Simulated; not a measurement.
# Na4Ti3O8, one structure, two calculations

Cell: a Materials Project structure (computed, not necessarily an observed phase), atoms as given.

Space group C2/m (No. 12); a = 10.5627, b = 6.1599, c = 6.5406 Å, β = 123.28°.

```
site  Wyckoff  site symmetry       x       y       z
 Na1       2a            2/m  0.0000  0.0000  0.0000
 Na2       4e             -1  0.2500  0.2500  0.0000
 Na4       2d            2/m  0.5000  0.0000  0.5000
 Ti5       4f             -1  0.2500  0.2500  0.5000
 Ti7       2c            2/m  0.0000  0.0000  0.5000
  O8       4i              m  0.7663  0.0000  0.2998
  O9       4i              m  0.2518  0.0000  0.3065
 O10       8j              1  0.4717  0.7212  0.6874
```

One atom of each set is listed; the run and its k-mesh use a cell of 15 atoms with edges of 6.11, 6.11, 6.54 Å.

First run. Computed with an electronic-structure code: DFT, PBE, plane waves and PAW, scalar-relativistic, 420 eV cutoff, Γ-centred 4×4×4 k-points, Fermi–Dirac smearing 0.02 eV.

```csv
site,V_zz (10²¹ V/m²),η
Na1,-1.84,0.15
Na2,-0.88,0.79
Na4,0.95,0.18
Ti5,6.69,0.58
Ti7,6.76,0.32
O8,-2.11,0.24
O9,-4.36,0.05
O10,-3.05,0.45
```

Second run. The same atoms and settings, except that the gradients are read without the response of the frozen cores to their surroundings (frozen_core: stored), which the first run includes.

Question: Given the first result, estimate the second.

Answer: 

```json
{"site": "Na1", "V_zz": "-1.81", "η": "0.13", "change of V_zz": "+0.03"}
{"site": "Na2", "V_zz": "-0.87", "η": "0.76", "change of V_zz": "+0.01"}
{"site": "Na4", "V_zz": "0.96", "η": "0.18", "change of V_zz": "+0.01"}
{"site": "Ti5", "V_zz": "6.76", "η": "0.58", "change of V_zz": "+0.07"}
{"site": "Ti7", "V_zz": "6.83", "η": "0.32", "change of V_zz": "+0.07"}
{"site": "O8", "V_zz": "-2.16", "η": "0.24", "change of V_zz": "-0.05"}
{"site": "O9", "V_zz": "-4.47", "η": "0.06", "change of V_zz": "-0.11"}
{"site": "O10", "V_zz": "-3.13", "η": "0.45", "change of V_zz": "-0.08"}
```

The largest change of V_zz is on O9, from -4.36 to -4.47. In per cent, |V_zz| changes by -2 to +1 on Na, +1 on Ti, +2 to +3 on O (all sites that start above 0.5).

Cost: of two timed runs behind this (inputs of 15 atoms), the shorter took 27 s of wall time and the longer 28 s, on one thread of Arm Neoverse V1. Launch command: `dft run input.yaml --threads 1 --pin off --max-ram 2560MiB --backend cpu --events-out ev --progress --plain --runs-dir out`. The hosts were shared, so the times are rough. The program was a development build.
